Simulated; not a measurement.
**MoSe₂: a line through an energy map**

An exercise on one series of results from a longer session: the logs are not shown, and one member is left open.

Program: an electronic-structure code. Level of theory: DFT PBE+D3(BJ), scalar-relativistic, plane waves, PAW. These are calculated values, not measurements.

## The structure to begin with

The structure is trigonal, space group R3m (No. 160). The conventional cell has a = 3.282 Å, b = 3.282 Å, c = 18.990 Å, α = 90.00°, β = 90.00°, γ = 120.00°. Mo (site symmetry 3m) has 6 Se at 2.53 Å as nearest neighbours. Se (site symmetry 3m) has 3 Mo at 2.53 Å as nearest neighbours.

Structure file:

```
CELL_PARAMETERS angstrom
1.64118 0.94754 6.33013
-1.64118 0.94754 6.33013
0.00000 -1.89507 6.33013
ATOMIC_POSITIONS crystal
Mo 0.66685 0.66685 0.66685
Se 0.24548 0.24548 0.24548
Se 0.42144 0.42144 0.42144
```

This cell was relaxed beforehand with the same method: volume 19.69 Å³/atom, gap on the mesh 0.85 eV.

## What is varied

The energy is mapped over a normal mode and a strain (zone-centre modes of the cell shown).

First coordinate, amplitude of mode 7 (283 cm⁻¹), largest displacement in the unstrained cell: 7 values from −0.06 Å. Second coordinate, strain +e along z and -e/2 along x and y: 7 values from −7.00 %.

Nothing else is relaxed (the pattern is fixed in fractional coordinates). Energies count from the relaxed high-symmetry cell. Points are written as (first, second).

The modes come from a phonon run on the reference cell, made beforehand.

Displacement patterns for an amplitude of 1 (Å):

| atom | x1 | y1 | z1 |
| --- | --- | --- | --- |
| Mo1 | -0.500 | 0.866 | 0.000 |
| Se2 | 0.303 | -0.525 | 0.000 |
| Se3 | 0.304 | -0.527 | 0.000 |

Set-up of the first run:

The input, input.yaml:

```yaml
crystal:
  lattice:
    - [1.6986217068, 0.9806996997, 5.8870247164]
    - [-1.6986217068, 0.9806996997, 5.8870247164]
    - [0.0, -1.9613993993, 5.8870247164]
  atoms:
    - { symbol: Mo, position: [0.6668514882, 0.6607583128, 0.6729446636] }
    - { symbol: Se, position: [0.2454751586, 0.2491715559, 0.2417787613] }
    - { symbol: Se, position: [0.4214400199, 0.4251468489, 0.4177331909] }
basis:
  ecutwfc: 420
kpoints:
  mp_grid: { grid: [9, 9, 9] }
hamiltonian:
  xc: pbe
  pseudopotentials: { kind: paw, paw: { folder: soft_1 } }
  dispersion: d3bj
scf:
  occupations: { method: gaussian, width: 0.05 }
output:
  forces: true
  stress: true
  eigenvalues: true
```

On the command line:

```
> dft run input.yaml --threads 1 --pin off --max-ram 2048MiB --backend cpu --events-out ev --progress --plain --runs-dir out
```

Among the steps run: The run at (−0.02 Å, −7.00 %); The run at (−0.02 Å, −4.67 %); The run at (−0.02 Å, −2.33 %); Grid point (−0.02 Å, 0.00 %); The run at (−0.02 Å, 2.33 %); Point (−0.02 Å, 4.67 %); The run at (−0.02 Å, 7.00 %).

One table of the session follows, with a row left open; its other results are not shown here.

```
strain +e along z and -e/2 along x and y (%)  energy (meV)  slope (meV per %)  pressure (GPa)  band gap on the k-mesh (eV)  largest force on an atom (eV/Å)
                                       −7.00           214                −57            2.44                         0.00                             1.27
                                       −4.67           100                −39            1.53                         0.30                             0.89
                                       −2.33             ?                  ?               ?                            ?                                ?
                                        0.00             9                  0            0.06                         0.85                             0.56
                                        2.33            31                 19           −0.43                         0.97                             0.54
                                        4.67            96                 37           −0.73                         1.02                             0.76
                                        7.00           205                 56           −0.84                         0.91                             1.06
```

Estimate the missing values for strain +e along z and -e/2 along x and y (%) = −2.33.

Worked estimate for «energy (meV)». A straight line through the neighbours (−4.67, 100) and (0.00, 9) gives 100 + (9 − 100) × (−2.33 − −4.67) / (0.00 − −4.67) = 54; a parabola fitted to 4 rows on both sides gives 32.

The run gave: energy (meV): 32; slope (meV per %): −19; pressure (GPa): 0.71; band gap on the k-mesh (eV): 0.69; largest force on an atom (eV/Å): 0.59. In «energy (meV)» the line misses by +22 and the parabola by +0.

Energies count from the relaxed high-symmetry cell. Slopes come from the forces (and the stress, where the cell changes), not from differences of energies.

The gap on the mesh reads zero on part of the line; semilocal functionals close small gaps early. With the other coordinates free, the energies away from the reference would be the same or lower. The gap on the mesh closes on part of the grid.

Time and hardware: 9 timed runs behind this (inputs of 3 atoms) took 15 s to 6.6 min of wall time each (median 16 s), on one thread of AMD EPYC 9R45 (Zen 5). Among them: PBE+D3(BJ) single point (7 runs), 15 to 22 s each; PBE+D3(BJ) cell relaxation, 18 s. The times give a sense of scale, and aren't a controlled comparison. The hosts were shared, and the program was a development build.
